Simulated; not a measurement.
# AgI (F-43m) in the unnamed code: convergence with k mesh

Aim: find how far k mesh must go before the results for AgI settle, at PBEsol. This setting moves, with any that are tied to it; all else stays.

All numbers are computed with the unnamed code; they aren't measurements. Logs are shortened: lines on timing, memory, paths and dates and some standing lists are left out, and cuts for length are marked.

### 1 The crystal as given

It takes space group F-43m (No. 216, cubic). Conventional cell: a = 6.473 Å, b = 6.473 Å, c = 6.473 Å, α = 90.00°, β = 90.00°, γ = 90.00°. I (site symmetry -43m) is surrounded by 4 Ag at 2.80 Å. Ag (site symmetry -43m) has 4 I at 2.80 Å as nearest neighbours.

Measurements of this composition are mostly on another form, of space group No. 229.

### 2 With k mesh 2 × 2 × 2

input.yaml

```yaml
crystal:
  lattice:
    - [0.0, 3.2365, 3.2365]
    - [3.2365, 0.0, 3.2365]
    - [3.2365, 3.2365, 0.0]
  atoms:
    - { symbol: I, position: [0.75, 0.75, 0.75] }
    - { symbol: Ag, position: [0.0, 0.0, 0.0] }
hamiltonian:
  xc: pbesol
  pseudopotentials: { kind: paw, source: jth, xc_functional: pbe }
kpoints:
  mp_grid: { grid: [2, 2, 2] }
scf:
  occupations: { method: methfessel_paxton, width: 0.05 }
output:
  forces: true
  stress: true
  eigenvalues: true
```

Potentials or basis: JTH PAW.

On the command line:

```sh
> dft run input.yaml --threads 2 --pin off --max-ram 5632MiB --backend cpu --events-out ev --progress --plain --runs-dir out
```

Wall time 0.77 s (2 threads of Intel Xeon Platinum 8559C (Emerald Rapids), shared host); peak memory 0.5 GiB.

What came out:

| Quantity | Value |
| --- | --- |
| Free energy | -9841.4164 eV |
| Pressure | 3.0 GPa |
| Band gap on the k mesh | 1.16 eV, direct |

### 3 With k mesh 3 × 3 × 3

input.yaml, as its differences from that of step 2:

```diff
@@ -12,3 +12,3 @@
 kpoints:
-  mp_grid: { grid: [2, 2, 2] }
+  mp_grid: { grid: [3, 3, 3] }
 scf:
```

Potentials or basis: JTH PAW.

On the command line:

```sh
> dft run input.yaml --threads 2 --pin off --max-ram 5632MiB --backend cpu --events-out ev --progress --plain --runs-dir out
```

Wall time 0.94 s (2 threads of Intel Xeon Platinum 8559C (Emerald Rapids), shared host); peak memory 0.5 GiB.

Results:

```yaml
Free_energy: -9841.9766 eV
Pressure: 0.7 GPa
Band_gap_on_the_k_mesh: 1.19 eV, direct
```

### 4 With k mesh 4 × 4 × 4

input.yaml, as its differences from that of step 3:

```diff
@@ -12,3 +12,3 @@
 kpoints:
-  mp_grid: { grid: [3, 3, 3] }
+  mp_grid: { grid: [4, 4, 4] }
 scf:
```

On the command line:

```sh
> dft run input.yaml --threads 2 --pin off --max-ram 5632MiB --backend cpu --events-out ev --progress --plain --runs-dir out
```

It took 1.3 s on 2 threads of Intel Xeon Platinum 8559C (Emerald Rapids), shared host; peak memory 0.51 GiB.

What came out:

- Free energy: -9842.0632 eV
- Pressure: 0.2 GPa
- Band gap on the k mesh: 1.20 eV, direct

### 5 With k mesh 5 × 5 × 5

input.yaml, as its differences from that of step 4:

```diff
@@ -12,3 +12,3 @@
 kpoints:
-  mp_grid: { grid: [4, 4, 4] }
+  mp_grid: { grid: [5, 5, 5] }
 scf:
```

On the command line:

```sh
> dft run input.yaml --threads 2 --pin off --max-ram 5632MiB --backend cpu --events-out ev --progress --plain --runs-dir out
```

Run time: 1.6 s. Hardware: 2 threads of Intel Xeon Platinum 8559C (Emerald Rapids), shared host; peak memory 0.52 GiB.

Results:

| Item | Value |
| --- | --- |
| Free energy | -9842.0798 eV |
| Pressure | 0.0 GPa |
| Band gap on the k mesh | 1.21 eV, direct |

### 6 With k mesh 7 × 7 × 7

input.yaml, as its differences from that of step 5:

```diff
@@ -12,3 +12,3 @@
 kpoints:
-  mp_grid: { grid: [5, 5, 5] }
+  mp_grid: { grid: [7, 7, 7] }
 scf:
```

Potentials or basis: JTH PAW.

On the command line:

```sh
> dft run input.yaml --threads 2 --pin off --max-ram 5632MiB --backend cpu --events-out ev --progress --plain --runs-dir out
```

It took 2.7 s on 2 threads of Intel Xeon Platinum 8559C (Emerald Rapids), shared host; peak memory 0.54 GiB.

It converged, with:

```
Free energy            : -9842.0845 eV
Pressure               : 0.0 GPa
Band gap on the k mesh : 1.21 eV, direct
```

### 7 With k mesh 8 × 8 × 8

input.yaml, as its differences from that of step 6:

```diff
@@ -12,3 +12,3 @@
 kpoints:
-  mp_grid: { grid: [7, 7, 7] }
+  mp_grid: { grid: [8, 8, 8] }
 scf:
```

On the command line:

```sh
> dft run input.yaml --threads 2 --pin off --max-ram 5632MiB --backend cpu --events-out ev --progress --plain --runs-dir out
```

Wall time 3.6 s (2 threads of Intel Xeon Platinum 8559C (Emerald Rapids), shared host); peak memory 0.58 GiB.

Results (log left out):

```yaml
Free_energy: -9842.0848 eV
Pressure: 0.0 GPa
Band_gap_on_the_k_mesh: 1.21 eV, direct
```

### 8 With k mesh 10 × 10 × 10

input.yaml, as its differences from that of step 7:

```diff
@@ -12,3 +12,3 @@
 kpoints:
-  mp_grid: { grid: [8, 8, 8] }
+  mp_grid: { grid: [10, 10, 10] }
 scf:
```

On the command line:

```sh
> dft run input.yaml --threads 2 --pin off --max-ram 5632MiB --backend cpu --events-out ev --progress --plain --runs-dir out
```

It took 5.4 s on 2 threads of Intel Xeon Platinum 8559C (Emerald Rapids), shared host; peak memory 0.69 GiB.

It converged, with:

```yaml
Free_energy: -9842.0850 eV
Pressure: 0.0 GPa
Band_gap_on_the_k_mesh: 1.21 eV, direct
```

### 9 With k mesh 12 × 12 × 12

input.yaml, as its differences from that of step 8:

```diff
@@ -12,3 +12,3 @@
 kpoints:
-  mp_grid: { grid: [10, 10, 10] }
+  mp_grid: { grid: [12, 12, 12] }
 scf:
```

Potentials or basis: JTH PAW.

On the command line:

```sh
> dft run input.yaml --threads 2 --pin off --max-ram 5632MiB --backend cpu --events-out ev --progress --plain --runs-dir out
```

Standard output:

```text
Warning: the checks of this I dataset prove no rule for summing its radial tables, as where they were carried onto another mesh than they were made on, and Gregory's rule is taken, under which a leading mesh point left out moves its sums only by what lay on the interval it spanned. That does not make them correct, and they differ from Quantum ESPRESSO's on this file; a re-export a fraction of a mesh step off can move them. hamiltonian.pseudopotentials.radial_quadrature: simpson_from_first_knot sums it by `pw.x`'s rule; on a PAW file no value gives `pw.x`'s numbers. What more to know: hamiltonian.pseudopotentials.radial_quadrature, in the input reference
Warning: the checks of this Ag dataset prove no rule for summing its radial tables, as where they were carried onto another mesh than they were made on, and Gregory's rule is taken, under which a leading mesh point left out moves its sums only by what lay on the interval it spanned. That does not make them correct, and they differ from Quantum ESPRESSO's on this file; a re-export a fraction of a mesh step off can move them. hamiltonian.pseudopotentials.radial_quadrature: simpson_from_first_knot sums it by `pw.x`'s rule; on a PAW file no value gives `pw.x`'s numbers. What more to know: hamiltonian.pseudopotentials.radial_quadrature, in the input reference
Warning: RAYON_NUM_THREADS=2 ignored (pool sized by the plan → 2); use --threads N
Engine: dft, x86_64-unknown-linux-gnu
Pseudopotentials: kind: paw
Pseudopotential: I, paw, valence charge 7, recommended cutoff 480 eV (normal), I.paw
Pseudopotential: Ag, paw, valence charge 11, recommended cutoff 1380 eV (normal), Ag.paw
Functional definition: PBEsol
  exchange = pbesol_x
  correlation = pbesol_c
Crystal: 2 atoms, lattice volume = 67.804 Å³
Basis set: ecut = 1380 eV, 7823 PW (Γ), exchange–correlation on 120×120×120 points (8 copies of the dense FFT grid, shifted against one another)
Bands: 13, of which v1, the nominal top of the filled ones, is band 9 counted from 1 (8 counted from 0)
Symmetry: 24 space group operations
Space group: F-43m (ITA 216), of the structure as read, at distance tolerance 4.1e-5 Å
k-points: 72 of 1728 (time reversal used)
Non-local potential: I, projectors of the file, l = 0: 2, l = 1: 2
Non-local potential: Ag, projectors of the file, l = 0: 2, l = 1: 2, l = 2: 2
PAW form: soft (Blöchl's): semilocal exchange-correlation on the pseudo side does not see the compensation charge
PAW frozen core: Ag, regenerated for the run's functional, and the local potential with it (the file was generated under x = pbe(κ = 0.804, μ = 0.2195149727645171), c = pbe(β = 0.06672455060314922))
PAW one-centre angular grid: I, 110 points (default); XC on 64 Gauss nodes
PAW one-centre angular grid: Ag, 590 points (default); XC on 64 Gauss nodes
Initial density: superposition of atomic densities (chi_scale 0.1, normalization cell, long waves kept (reshape's long-wave potential 0.00 eV rms))
Initial wavefunctions: pseudopotential atomic-orbital guess
Functional: x = pbesol(κ = 0.804, μ = 0.12345679012345678), c = pbesol(β = 0.046)
SCF iter   1: F=—  HF=-9842.137064 eV  |F-HF|=—  |Δ(HF+E_count)|=         —  Δρ=1.28e-2  dr2=1.74e-1  ethr=3.10e-3  ⟨swp⟩=9.8  Hψ=8852  notcnv=0
preconditioner: auto → none  [insulator: Δε(μ)=1.145 eV  Ē_g=9.739 eV  σ=0.050 eV  W_gap=1.00  n_scr=14 (ndim 8)  ℏωp=19.1 eV  f_vac=0.032  D(μ)=-0.00/eV (n_scr^D=0)  ε∞_Penn≈4.9]
SCF iter   2: F=—  HF=-9842.091128 eV  |F-HF|=—  |Δ(HF+E_count)|=   4.59e-2  S|Δr|=    0.00e0  Δρ=6.57e-3  dr2=2.82e-2  ethr=9.64e-4  ⟨swp⟩=2.9  Hψ=2349  notcnv=0
SCF iter   3: F=—  HF=-9842.085509 eV  |F-HF|=—  |Δ(HF+E_count)|=   5.62e-3  S|Δr|=    0.00e0  Δρ=2.50e-3  dr2=4.55e-3  ethr=1.57e-4  ⟨swp⟩=2.1  Hψ=1762  notcnv=0
SCF iter   4: F=—  HF=-9842.084940 eV  |F-HF|=—  |Δ(HF+E_count)|=   5.70e-4  S|Δr|=    0.00e0  Δρ=9.49e-4  dr2=5.86e-4  ethr=2.53e-5  ⟨swp⟩=2.8  Hψ=1632  notcnv=0
SCF iter   5: F=—  HF=-9842.084944 eV  |F-HF|=—  |Δ(HF+E_count)|=   3.95e-6  S|Δr|=    0.00e0  Δρ=1.77e-4  dr2=1.53e-5  ethr=3.25e-6  ⟨swp⟩=2.0  Hψ=1584  notcnv=0
SCF iter   6: F=—  HF=-9842.084969 eV  |F-HF|=—  |Δ(HF+E_count)|=   2.57e-5  S|Δr|=    0.00e0  Δρ=2.95e-5  dr2=5.51e-7  ethr=8.50e-8  ⟨swp⟩=2.1  Hψ=1473  notcnv=0
SCF iter   7: F=-9842.084969 eV  HF=-9842.084969 eV  |F-HF|=3.64e-9  |Δ(HF+E_count)|=   6.43e-8  S|Δr|=    0.00e0  Δρ=1.71e-6  dr2=1.68e-9  ethr=5.56e-10  ⟨swp⟩=7.1  Hψ=5652  notcnv=0
SCF 1 converged in 7 iterations: F = -9842.084969 eV  dr2 = 1.68e-9
SCF converged after 7 iterations
Stability not checked: this state was not tested for a lower state beside it, because cold or Methfessel-Paxton smearing, or corrected tetrahedra, fill the levels in a way that the test cannot read (fill_not_monotonic; see scf.lower_state_search)
Free energy (F): -9842.084969 eV
Harris-Foulkes:  -9842.084969 eV  (|F-HF|=3.64e-9)
Internal energy: -9842.084969 eV  (E = F + TS)
E sigma→0 (E₀):  -9842.084969 eV
Fermi energy:    5.231167 eV
Step filling:    the computed levels leave a gap of 1.2094 eV = 24.2 smearing widths at the electron count; against every level under it full and every level over it empty, smearing changes F+E_penalty+E_count by +8.45e-66 meV and its σ→0 estimate by -6.12e-64 meV
--- Per-component energies (eV) ---
  E_band       = 11.150134
  E_kinetic    = 370.576267
  E_local      = -773.018873  (includes V_loc(G=0)·N_el)
  E_nonlocal   = -3.942757
  E_hartree    = 382.709686
  E_xc         = -443.861284
  E_vxc        = -206.982959  (∫ρ·V_xc dr)
  E_paw        = -8370.388873  (= ΣΔE_a)
  E_vpaw       = -140.900875  (= ΣTr[D̂ρ^β])
  E_aug_tail   = 0.000021  (compensation charges beyond the density's cutoff)
  E_ewald      = -1004.309861
  E_core_change = 0.150705  (= ΣΔE_core)
  E_smearing   = 0.000000  (= −TS)
  E_closure    = -0.000000  (closes the sum)
  Σ components = -9842.084969   (vs F -9842.084969, Δ=0.00e0)
--- Forces (eV/Å), atoms counted from 1 ---
  atom   1  I     -0.00000000     0.00000000     0.00000000
  atom   2  Ag    -0.00000000    -0.00000000    -0.00000000
  max |Σ_I F_I| component: 3.12e-16 eV/Å
--- Stress (GPa, compression-positive) ---
       -0.016473       0.000000      -0.000000
        0.000000      -0.016473      -0.000000
        0.000000      -0.000000      -0.016473
  P = ⅓ Tr σ = -0.0165 GPa (-0.165 kbar)
--- Band table (eV; the first three rows and the last of 72) ---
  k-point 0: bands = ["-8.2942", "0.3342", "0.3342", "0.3342", "1.5097", "1.5097", "4.6253", "4.6253", "4.6253", "5.8347", "10.3240", "10.3240", "10.3240"]
  k-point 1: bands = ["-8.2751", "0.3210", "0.3469", "0.3469", "1.5079", "1.5079", "4.2407", "4.5730", "4.5730", "6.1926", "10.1930", "10.4111", "10.4111"]
  k-point 2: bands = ["-8.2222", "0.2919", "0.3811", "0.3811", "1.5053", "1.5053", "3.5643", "4.4334", "4.4334", "6.7486", "10.0576", "10.6177", "10.6177"]
  k-point 71: bands = ["-7.8928", "0.3892", "0.5832", "0.8424", "1.4448", "1.7401", "1.8482", "2.4097", "2.9583", "9.3694", "9.7395", "10.9839", "11.6205"]
```

Wall time 8 s (2 threads of Intel Xeon Platinum 8559C (Emerald Rapids), shared host); peak memory 0.79 GiB.

Results:

```yaml
Free_energy: -9842.0850 eV
Pressure: 0.0 GPa
Band_gap_on_the_k_mesh: 1.21 eV, direct
```

### 10 Result

| k mesh | energy less the tightest run, at zero smearing (meV/atom) | pressure (GPa) | gap on the mesh (eV) | SCF cycles | CPU time (s) | peak memory (GiB) |
| --- | --- | --- | --- | --- | --- | --- |
| 2 × 2 × 2 | 334.31 | 3.03 | 1.162 | 7 | 1.4 | 0.5 |
| 3 × 3 × 3 | 54.17 | 0.67 | 1.194 | 6 | 1.7 | 0.5 |
| 4 × 4 × 4 | 10.86 | 0.15 | 1.205 | 7 | 2.5 | 0.51 |
| 5 × 5 × 5 | 2.58 | 0.03 | 1.208 | 7 | 2.9 | 0.52 |
| 7 × 7 × 7 | 0.22 | -0.01 | 1.209 | 7 | 5.2 | 0.54 |
| 8 × 8 × 8 | 0.07 | -0.01 | 1.209 | 7 | 7 | 0.58 |
| 10 × 10 × 10 | 0.01 | -0.02 | 1.209 | 7 | 11 | 0.69 |
| 12 × 12 × 12 | 0.00 | -0.02 | 1.209 | 7 | 16 | 0.79 |

Against the tightest run, the energy stays within 1 meV/atom from 7 × 7 × 7 on; the pressure stays within 0.1 GPa from 5 × 5 × 5 on; the gap on the mesh stays within 0.01 eV from 4 × 4 × 4 on. Meshes of other sizes hit other points, so gaps and Fermi surfaces needn't settle smoothly. The tightest run that finished is the yardstick and may itself not be fully converged.

Caveats: spin-orbit coupling is left out, which moves the levels of the heavy elements.
